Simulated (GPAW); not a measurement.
# Ti3AlN (Pm-3m) in GPAW: a series of runs

One crystal, Ti3AlN, is run at these levels: RPBE; tasks: single point, relaxation of cell and atoms.

Program: GPAW 26.7.0. These are calculated values, not measurements. Logs are shortened: lines on timing, memory, paths and dates and some standing lists are left out, and cuts for length are marked. The log counts tension as positive stress, the text compression.

### Step 1. Starting point

It takes space group Pm-3m (No. 221, cubic). The conventional cell has a = 4.117 Å, b = 4.117 Å, c = 4.117 Å, α = 90.00°, β = 90.00°, γ = 90.00°. Ti (site symmetry 4/mmm) is surrounded by 2 N at 2.06 Å. Al (site symmetry m-3m) is surrounded by 12 Ti at 2.91 Å. N (site symmetry m-3m) is surrounded by 6 Ti at 2.06 Å.

The cell comes from a database or a generator and needn't be the stable form of this composition.

### Step 2. Single point, RPBE

run.py reads:

```python
from ase import Atoms
from ase.dft.bandgap import bandgap
from ase.io import write
from ase.units import GPa
from gpaw import GPAW, PW

atoms = Atoms(['Ti', 'Ti', 'Ti', 'Al', 'N'],
              cell=[[4.1170085867, 0.0, 0.0],
                    [0.0, 4.1170085867, 0.0],
                    [0.0, 0.0, 4.1170085867]],
              scaled_positions=[[0.0, 0.5, 0.5],
                                [0.5, 0.5, 0.0],
                                [0.5, 0.0, 0.5],
                                [0.0, 0.0, 0.0],
                                [0.5, 0.5, 0.5]],
              pbc=True)

calc = GPAW(mode=PW(800),
            xc='RPBE',
            kpts={'size': (7, 7, 7), 'gamma': True},
            occupations={'name': 'methfessel-paxton', 'order': 0, 'width': 0.1},
            nbands=41,
            convergence={'density': 1e-05, 'energy': 1e-05},
            maxiter=150,
            txt='gpaw.txt')
atoms.calc = calc
energy = atoms.get_potential_energy()
forces = atoms.get_forces()
stress = atoms.get_stress()
calc.write('gs.gpw')
write('result.traj', atoms)
print(f'Energy: {energy:.6f} eV')
print('Forces (eV/A):')
print(forces.round(4))
print('Stress (GPa):', (stress / GPa).round(3))
print('Fermi level:', round(calc.get_fermi_level(), 4), 'eV')
print(f'Gap: {bandgap(calc)[0]:.4f} eV, direct: {bandgap(calc, direct=True)[0]:.4f} eV')
```

Potentials or basis: the program's PAW data sets (release 1.2.1) made for this functional, pw.

The run is started by

```bash
> OMP_NUM_THREADS=1 python run.py
```

gpaw.txt:

```text
__  _  _
 | _ |_)|_||  |
 |__||  | ||/\| - 26.7.0

Input parameters:
  mode=PW(ecut=800.0),
  convergence={'density': 1e-05, 'energy': 1e-05},
  kpts=MonkhorstPack(size=(7, 7, 7), gamma=True),
  maxiter=150,
  nbands=41,
  occupations=Occupations(name='methfessel-paxton', order=0, width=0.1),
  xc=XC(name='RPBE')

Diagonalizing LCAO Hamiltonian
Converting LCAO to pw mode
    .---------.
   /|         |
  / |         |
 *  |         |
 | Ti   N     |
 |  .-Ti------.
 | /    Ti   /
 |/         /
 Al--------*

Atoms  # Å, Bohr magnetons
|   | symbol |        x |        y |        z |    initial magnetic moments |
|---|--------|----------|----------|----------|-----------------------------|
| 0 |     Ti | 0.000000 | 2.058504 | 2.058504 | ( 0.0000,  0.0000,  0.0000) |
| 1 |     Ti | 2.058504 | 2.058504 | 0.000000 | ( 0.0000,  0.0000,  0.0000) |
| 2 |     Ti | 2.058504 | 0.000000 | 2.058504 | ( 0.0000,  0.0000,  0.0000) |
| 3 |     Al | 0.000000 | 0.000000 | 0.000000 | ( 0.0000,  0.0000,  0.0000) |
| 4 |      N | 2.058504 | 2.058504 | 2.058504 | ( 0.0000,  0.0000,  0.0000) |

Unit cell  # Å
| periodic |        x |        y |        z |  lengths |    angles |
|----------|----------|----------|----------|----------|-----------|
|      yes | 4.117009 | 0.000000 | 0.000000 | 4.117009 | 90.000000 |
|      yes | 0.000000 | 4.117009 | 0.000000 | 4.117009 | 90.000000 |
|      yes | 0.000000 | 0.000000 | 4.117009 | 4.117009 | 90.000000 |

Number of symmetries: 48
Symmetry operations  # r_c * U_cc + t_c -> r_c
|    | kind |            matrix            |
|----|------|------------------------------|
|  0 |  E   |  1, 0, 0,  0, 1, 0,  0, 0, 1 |
|  1 |  σ   |  1, 0, 0,  0, 1, 0,  0, 0,-1 |
|  2 |  σ   |  1, 0, 0,  0, 0, 1,  0, 1, 0 |
|  3 |  C4  |  1, 0, 0,  0, 0, 1,  0,-1, 0 |
|  4 |  C4  |  1, 0, 0,  0, 0,-1,  0, 1, 0 |
|  5 |  σ   |  1, 0, 0,  0, 0,-1,  0,-1, 0 |
|  6 |  σ   |  1, 0, 0,  0,-1, 0,  0, 0, 1 |
|  7 |  C2  |  1, 0, 0,  0,-1, 0,  0, 0,-1 |
|  8 |  σ   |  0, 1, 0,  1, 0, 0,  0, 0, 1 |
|  9 |  C2  |  0, 1, 0,  1, 0, 0,  0, 0,-1 |
| 10 |  C3  |  0, 1, 0,  0, 0, 1,  1, 0, 0 |
| 11 |  S6  |  0, 1, 0,  0, 0, 1, -1, 0, 0 |
| 12 |  S6  |  0, 1, 0,  0, 0,-1,  1, 0, 0 |
| 13 |  C3  |  0, 1, 0,  0, 0,-1, -1, 0, 0 |
| 14 |  C4  |  0, 1, 0, -1, 0, 0,  0, 0, 1 |
| 15 |  S4  |  0, 1, 0, -1, 0, 0,  0, 0,-1 |
| 16 |  C3  |  0, 0, 1,  1, 0, 0,  0, 1, 0 |
| 17 |  S6  |  0, 0, 1,  1, 0, 0,  0,-1, 0 |
| 18 |  σ   |  0, 0, 1,  0, 1, 0,  1, 0, 0 |
| 19 |  C4  |  0, 0, 1,  0, 1, 0, -1, 0, 0 |
| 20 |  C2  |  0, 0, 1,  0,-1, 0,  1, 0, 0 |
| 21 |  S4  |  0, 0, 1,  0,-1, 0, -1, 0, 0 |
| 22 |  S6  |  0, 0, 1, -1, 0, 0,  0, 1, 0 |
| 23 |  C3  |  0, 0, 1, -1, 0, 0,  0,-1, 0 |
| 24 |  S6  |  0, 0,-1,  1, 0, 0,  0, 1, 0 |
| 25 |  C3  |  0, 0,-1,  1, 0, 0,  0,-1, 0 |
| 26 |  C4  |  0, 0,-1,  0, 1, 0,  1, 0, 0 |
| 27 |  σ   |  0, 0,-1,  0, 1, 0, -1, 0, 0 |
| 28 |  S4  |  0, 0,-1,  0,-1, 0,  1, 0, 0 |
| 29 |  C2  |  0, 0,-1,  0,-1, 0, -1, 0, 0 |
| 30 |  C3  |  0, 0,-1, -1, 0, 0,  0, 1, 0 |
| 31 |  S6  |  0, 0,-1, -1, 0, 0,  0,-1, 0 |
| 32 |  C4  |  0,-1, 0,  1, 0, 0,  0, 0, 1 |
| 33 |  S4  |  0,-1, 0,  1, 0, 0,  0, 0,-1 |
| 34 |  S6  |  0,-1, 0,  0, 0, 1,  1, 0, 0 |
| 35 |  C3  |  0,-1, 0,  0, 0, 1, -1, 0, 0 |
| 36 |  C3  |  0,-1, 0,  0, 0,-1,  1, 0, 0 |
| 37 |  S6  |  0,-1, 0,  0, 0,-1, -1, 0, 0 |
| 38 |  σ   |  0,-1, 0, -1, 0, 0,  0, 0, 1 |
| 39 |  C2  |  0,-1, 0, -1, 0, 0,  0, 0,-1 |
| 40 |  σ   | -1, 0, 0,  0, 1, 0,  0, 0, 1 |
| 41 |  C2  | -1, 0, 0,  0, 1, 0,  0, 0,-1 |
[... 95 lines left out ...]
    |   3s |  2.000 |      -7.732 |    1.085 |
    |   3p |  1.000 |      -2.717 |    1.085 |
    |    s |        |      19.479 |    1.085 |
    |    p |        |      24.495 |    1.085 |
    |    d |        |       0.000 |    1.085 |

    Using partial waves for Al as LCAO basis

  N:
    name:    Nitrogen
    Z:       7.0
    valence: 5
    core:    2
    charge:  0.0  # [|e|]
    compensation charges:
      type: gauss
      rc: 0.18  # [Å]
      lmax: 2
    cutoffs:
      filter: 1.11  # [Å]
      core: 0.96  # [Å]
    projectors
    | kind |    occ | energy [eV] | rcut [Å] |
    |------|--------|-------------|----------|
    |   2s |  2.000 |     -18.658 |    0.603 |
    |   2p |  3.000 |      -7.050 |    0.529 |
    |    s |        |       8.553 |    0.603 |
    |    p |        |      20.161 |    0.529 |
    |    d |        |       0.000 |    0.577 |

    Using partial waves for N as LCAO basis

Reference energy: -77776.637558  # eV

eigensolver:
  PPCG
  Converge bands: occupied
  niter=2

density mixing:
  MSR1-Mixer
  Pratt-step length: 0.05
  Maximum mixing coefficient: 0.75
  Old densities: 10
  SVD Regularization: 0.005
  Good broyden scale: 1.0
  Trust region scale: 1.0
  Backstep threshold: 4.0
  History deletion threshold: 6.0
  Fourier metric: weight=20.0, sigma=0.015

occupation numbers:
  Methfessel-Paxton:
    width: 0.1000  # eV
    order: 0

poisson solver:
  ecut: 6400.0  # eV

xc functional:
  name: RPBE with 2 nearest neighbor stencil

convergence criteria:
[... 6 lines left out ...]
|iter     | |      energy | eigst |  dens |
|---------|-|-------------|-------|-------|
|iter:   1| |  -37.678935 | +0.27 |       |
|iter:   2| |  -36.832640 | -1.75 | -1.14 |
|iter:   3| |  -35.086707 | -0.71 | -1.18 |
|iter:   4| |  -34.895548 | -1.77 | -1.60 |
|iter:   5| |  -34.898701 | -2.84 | -1.93 |
|iter:   6| |  -34.905685 | -3.25 | -2.22 |
|iter:   7| |  -34.905394 | -4.04 | -2.89 |
|iter:   8| |  -34.905352c| -5.15 | -3.31 |
|iter:   9| |  -34.905354c| -6.68 | -4.11 |
|iter:  10| |  -34.905354c| -7.56c| -4.63 |
|iter:  11| |  -34.905354c| -8.90c| -5.55c|

Converged in 11 steps
Energy contributions relative to reference atoms: (reference = -77776.637558)

Energy contributions:
  Kinetic:          41.471563
  Coulomb:         -39.533411
  Zero:              0.133107
  External:          0.000000
  Xc:              -36.966079
  Entropy:          -0.021067
  Spinorbit:         0.000000
  ----------------------------
  Free energy:     -34.915887
  Extrapolated:    -34.905354

dipole moment: (-20.096668, -20.096668, -20.096668)  # |e|*Ang

Fermi level: 9.415
Eigenvalues  # (at kpt = [0.000, 0.000, 0.000])
| band index |      eig [eV] | occ [0-2] |
|------------|---------------|-----------|
|          0 |       -47.810 |     2.000 |
|        ... |               |           |
|         14 |         5.564 |     2.000 |
|         15 |         5.564 |     2.000 |
|         16 |         5.564 |     2.000 |
|         17 |         7.321 |     2.000 |
|         18 |         7.321 |     2.000 |
|         19 |         7.622 |     2.000 |
[... 8 lines left out ...]
|         28 |        11.475 |     0.000 |
|         29 |        11.475 |     0.000 |
|        ... |               |           |
|         40 |        21.873 |     0.000 |

No gap
No difference between direct/indirect transitions

Forces  # eV/Ang
|        x |        y |       z |
|----------|----------|---------|
|  0.00000 |  0.00000 | 0.00000 |  # Ti   0
|  0.00000 |  0.00000 | 0.00000 |  # Ti   1
|  0.00000 | -0.00000 | 0.00000 |  # Ti   2
|  0.00000 |  0.00000 | 0.00000 |  # Al   3
| -0.00000 |  0.00000 | 0.00000 |  # N    4

Stress tensor  # eV/Ang^3
|         x |         y |         z |
|-----------|-----------|-----------|
| -0.030641 |  0.000000 |  0.000000 |
|  0.000000 | -0.030641 |  0.000000 |
|  0.000000 |  0.000000 | -0.030641 |

# Writing to gs.gpw (mode='')
```

stdout:

```text
Energy: -34.905354 eV
Forces (eV/A):
[[ 0.  0.  0.]
 [ 0.  0.  0.]
 [ 0. -0.  0.]
 [ 0.  0.  0.]
 [-0.  0.  0.]]
Stress (GPa): [-4.909 -4.909 -4.909  0.     0.     0.   ]
Fermi level: 9.4147 eV
Gap: 0.0000 eV, direct: 0.0000 eV
```

Wall time 61 s (1 thread of Arm Neoverse V1, shared host); peak memory 0.24 GiB.

Results:

| Quantity | Value |
| --- | --- |
| Free energy | -34.9159 eV |
| Pressure | 4.9 GPa |
| Band gap on the k mesh | none (metal or under the smearing width) |

### Step 3. Relaxation of cell and atoms, RPBE

run.py reads:

```python
from ase.filters import FrechetCellFilter
from ase.io import read, write
from ase.optimize import LBFGS
from gpaw import GPAW, PW

atoms = read('Ti3AlN.xyz')

calc = GPAW(mode=PW(800),
            xc='RPBE',
            kpts={'size': (7, 7, 7), 'gamma': True},
            occupations={'name': 'methfessel-paxton', 'order': 0, 'width': 0.1},
            nbands=41,
            convergence={'density': 1e-05, 'forces': 0.0001},
            maxiter=150,
            txt='gpaw.txt')
atoms.calc = calc
opt = LBFGS(FrechetCellFilter(atoms), trajectory='relax.traj', logfile='-')
done = opt.run(fmax=0.05, steps=100)
calc.write('gs.gpw')
write('result.traj', atoms)
print('Converged:', done)
print('Cell:', atoms.cell.cellpar().round(4))
print('Volume:', round(atoms.get_volume(), 4))
print(atoms.get_scaled_positions().round(5))
```

Ti3AlN.xyz reads:

```xyz
5
Lattice="4.1170085867 0.0000000000 0.0000000000 0.0000000000 4.1170085867 0.0000000000 0.0000000000 0.0000000000 4.1170085867" Properties=species:S:1:pos:R:3 pbc="T T T"
Ti     0.0000000000      2.0585042934      2.0585042934
Ti     2.0585042934      2.0585042934      0.0000000000
Ti     2.0585042934      0.0000000000      2.0585042934
Al     0.0000000000      0.0000000000      0.0000000000
N      2.0585042934      2.0585042934      2.0585042934
```

Potentials or basis: the program's PAW data sets (release 1.2.1) made for this functional, pw.

The run is started by

```bash
> OMP_NUM_THREADS=1 python run.py
```

gpaw.txt:

```text
__  _  _
 | _ |_)|_||  |
 |__||  | ||/\| - 26.7.0

Input parameters:
  mode=PW(ecut=800.0),
  convergence={'density': 1e-05, 'forces': 0.0001},
  kpts=MonkhorstPack(size=(7, 7, 7), gamma=True),
  maxiter=150,
  nbands=41,
  occupations=Occupations(name='methfessel-paxton', order=0, width=0.1),
  xc=XC(name='RPBE')

Diagonalizing LCAO Hamiltonian
Converting LCAO to pw mode
    .---------.
   /|         |
  / |         |
 *  |         |
 | Ti   N     |
 |  .-Ti------.
 | /    Ti   /
 |/         /
 Al--------*

Atoms  # Å, Bohr magnetons
|   | symbol |        x |        y |        z |    initial magnetic moments |
|---|--------|----------|----------|----------|-----------------------------|
| 0 |     Ti | 0.000000 | 2.058504 | 2.058504 | ( 0.0000,  0.0000,  0.0000) |
| 1 |     Ti | 2.058504 | 2.058504 | 0.000000 | ( 0.0000,  0.0000,  0.0000) |
| 2 |     Ti | 2.058504 | 0.000000 | 2.058504 | ( 0.0000,  0.0000,  0.0000) |
| 3 |     Al | 0.000000 | 0.000000 | 0.000000 | ( 0.0000,  0.0000,  0.0000) |
| 4 |      N | 2.058504 | 2.058504 | 2.058504 | ( 0.0000,  0.0000,  0.0000) |

Unit cell  # Å
| periodic |        x |        y |        z |  lengths |    angles |
|----------|----------|----------|----------|----------|-----------|
|      yes | 4.117009 | 0.000000 | 0.000000 | 4.117009 | 90.000000 |
|      yes | 0.000000 | 4.117009 | 0.000000 | 4.117009 | 90.000000 |
|      yes | 0.000000 | 0.000000 | 4.117009 | 4.117009 | 90.000000 |

Number of symmetries: 48
Symmetry operations  # r_c * U_cc + t_c -> r_c
|    | kind |            matrix            |
|----|------|------------------------------|
|  0 |  E   |  1, 0, 0,  0, 1, 0,  0, 0, 1 |
|  1 |  σ   |  1, 0, 0,  0, 1, 0,  0, 0,-1 |
|  2 |  σ   |  1, 0, 0,  0, 0, 1,  0, 1, 0 |
|  3 |  C4  |  1, 0, 0,  0, 0, 1,  0,-1, 0 |
|  4 |  C4  |  1, 0, 0,  0, 0,-1,  0, 1, 0 |
|  5 |  σ   |  1, 0, 0,  0, 0,-1,  0,-1, 0 |
|  6 |  σ   |  1, 0, 0,  0,-1, 0,  0, 0, 1 |
|  7 |  C2  |  1, 0, 0,  0,-1, 0,  0, 0,-1 |
|  8 |  σ   |  0, 1, 0,  1, 0, 0,  0, 0, 1 |
[... 259 lines left out ...]
Stress tensor  # eV/Ang^3
|         x |         y |         z |
[... 28 lines left out ...]
| 4 |      N |  2.061021 |  2.061021 |  2.061021 | ( 0.0000,  0.0000,  0.0000) |

Unit cell  # Å
| periodic |         x |         y |        z |  lengths |    angles |
|----------|-----------|-----------|----------|----------|-----------|
|      yes |  4.122041 | -0.000000 | 0.000000 | 4.122041 | 90.000000 |
|      yes | -0.000000 |  4.122041 | 0.000000 | 4.122041 | 90.000000 |
|      yes |  0.000000 |  0.000000 | 4.122041 | 4.122041 | 90.000000 |

Number of symmetries: 48
Symmetry operations  # r_c * U_cc + t_c -> r_c
|    | kind |            matrix            |
|----|------|------------------------------|
|  0 |  E   |  1, 0, 0,  0, 1, 0,  0, 0, 1 |
|  1 |  σ   |  1, 0, 0,  0, 1, 0,  0, 0,-1 |
|  2 |  σ   |  1, 0, 0,  0, 0, 1,  0, 1, 0 |
|  3 |  C4  |  1, 0, 0,  0, 0, 1,  0,-1, 0 |
|  4 |  C4  |  1, 0, 0,  0, 0,-1,  0, 1, 0 |
|  5 |  σ   |  1, 0, 0,  0, 0,-1,  0,-1, 0 |
|  6 |  σ   |  1, 0, 0,  0,-1, 0,  0, 0, 1 |
|  7 |  C2  |  1, 0, 0,  0,-1, 0,  0, 0,-1 |
|  8 |  σ   |  0, 1, 0,  1, 0, 0,  0, 0, 1 |
[... 255 lines left out ...]
Stress tensor  # eV/Ang^3
|         x |         y |         z |
|-----------|-----------|-----------|
| -0.026668 |  0.000000 |  0.000000 |
|  0.000000 | -0.026668 |  0.000000 |
|  0.000000 |  0.000000 | -0.026668 |

Forces  # eV/Ang
|        x |        y |        z |
|----------|----------|----------|
|  0.00000 |  0.00000 |  0.00000 |  # Ti   0
| -0.00000 | -0.00000 |  0.00000 |  # Ti   1
|  0.00000 |  0.00000 | -0.00000 |  # Ti   2
| -0.00000 | -0.00000 | -0.00000 |  # Al   3
|  0.00000 |  0.00000 |  0.00000 |  # N    4

Interpolating wave functions to new cell

         Ti   N
            Ti
              Ti
       Al

Atoms  # Å, Bohr magnetons
|   | symbol |         x |         y |         z |    initial magnetic moments |
|---|--------|-----------|-----------|-----------|-----------------------------|
| 0 |     Ti |  0.000000 |  2.078503 |  2.078503 | ( 0.0000,  0.0000,  0.0000) |
| 1 |     Ti |  2.078503 |  2.078503 | -0.000000 | ( 0.0000,  0.0000,  0.0000) |
| 2 |     Ti |  2.078503 | -0.000000 |  2.078503 | ( 0.0000,  0.0000,  0.0000) |
| 3 |     Al | -0.000000 | -0.000000 | -0.000000 | ( 0.0000,  0.0000,  0.0000) |
| 4 |      N |  2.078503 |  2.078503 |  2.078503 | ( 0.0000,  0.0000,  0.0000) |

Unit cell  # Å
| periodic |        x |         y |        z |  lengths |    angles |
|----------|----------|-----------|----------|----------|-----------|
|      yes | 4.157005 | -0.000000 | 0.000000 | 4.157005 | 90.000000 |
|      yes | 0.000000 |  4.157005 | 0.000000 | 4.157005 | 90.000000 |
|      yes | 0.000000 |  0.000000 | 4.157005 | 4.157005 | 90.000000 |

Number of symmetries: 48
Symmetry operations  # r_c * U_cc + t_c -> r_c
|    | kind |            matrix            |
|----|------|------------------------------|
|  0 |  E   |  1, 0, 0,  0, 1, 0,  0, 0, 1 |
|  1 |  σ   |  1, 0, 0,  0, 1, 0,  0, 0,-1 |
|  2 |  σ   |  1, 0, 0,  0, 0, 1,  0, 1, 0 |
|  3 |  C4  |  1, 0, 0,  0, 0, 1,  0,-1, 0 |
|  4 |  C4  |  1, 0, 0,  0, 0,-1,  0, 1, 0 |
|  5 |  σ   |  1, 0, 0,  0, 0,-1,  0,-1, 0 |
|  6 |  σ   |  1, 0, 0,  0,-1, 0,  0, 0, 1 |
|  7 |  C2  |  1, 0, 0,  0,-1, 0,  0, 0,-1 |
|  8 |  σ   |  0, 1, 0,  1, 0, 0,  0, 0, 1 |
[... 258 lines left out ...]
Stress tensor  # eV/Ang^3
|         x |         y |         z |
|-----------|-----------|-----------|
| -0.000858 |  0.000000 |  0.000000 |
|  0.000000 | -0.000858 |  0.000000 |
|  0.000000 |  0.000000 | -0.000858 |

Forces  # eV/Ang
|        x |       y |        z |
|----------|---------|----------|
| -0.00000 | 0.00000 | -0.00000 |  # Ti   0
| -0.00000 | 0.00000 |  0.00000 |  # Ti   1
|  0.00000 | 0.00000 | -0.00000 |  # Ti   2
|  0.00000 | 0.00000 |  0.00000 |  # Al   3
|  0.00000 | 0.00000 | -0.00000 |  # N    4

# Writing to gs.gpw (mode='')
```

stdout:

```text
Step          Energy          fmax
LBFGS:    0      -34.915887        0.427590
LBFGS:    1      -34.924035        0.373559
LBFGS:    2      -34.953745        0.012330
Converged: True
Cell: [ 4.157  4.157  4.157 90.    90.    90.   ]
Volume: 71.8359
[[0.  0.5 0.5]
 [0.5 0.5 0. ]
 [0.5 0.  0.5]
 [0.  0.  0. ]
 [0.5 0.5 0.5]]
```

Wall time 2.7 min (1 thread of Arm Neoverse V1, shared host); peak memory 0.31 GiB.

Results:

```yaml
Free_energy: -34.9537 eV
Relaxed_volume: 14.37 Å³/atom
Relaxed_cell: a = 4.157 Å, b = 4.157 Å, c = 4.157 Å, α = 90.00°, β = 90.00°, γ = 90.00°
Space_group_after_relaxing_to_0.05_Å: Pm-3m (No. 221)
Energy_gained_by_relaxing: 7.5 meV/atom
Ionic_steps: 3
Pressure_after_relaxing: 0.1 GPa
Band_gap_on_the_k_mesh: none (metal or under the smearing width)
```

The path:
```tsv
step	energy change (eV)	largest force (eV/Å)	pressure (GPa)	volume (Å³)
1	0.0000	0.0000	4.91	69.78
2	-0.0081	0.0000	4.27	70.04
3	-0.0375	0.0000	0.14	71.84
```

Final structure:
```xyz
5
Lattice="4.1570 0.0000 0.0000 0.0000 4.1570 0.0000 0.0000 0.0000 4.1570" Properties=species:S:1:pos:R:3 pbc="T T T"
Ti    0.0000    2.0785    2.0785
Ti    2.0785    2.0785    0.0000
Ti    2.0785    0.0000    2.0785
Al    0.0000    0.0000    0.0000
N     2.0785    2.0785    2.0785
```

Caveat: the real-space grid changes only in steps as the cell moves.
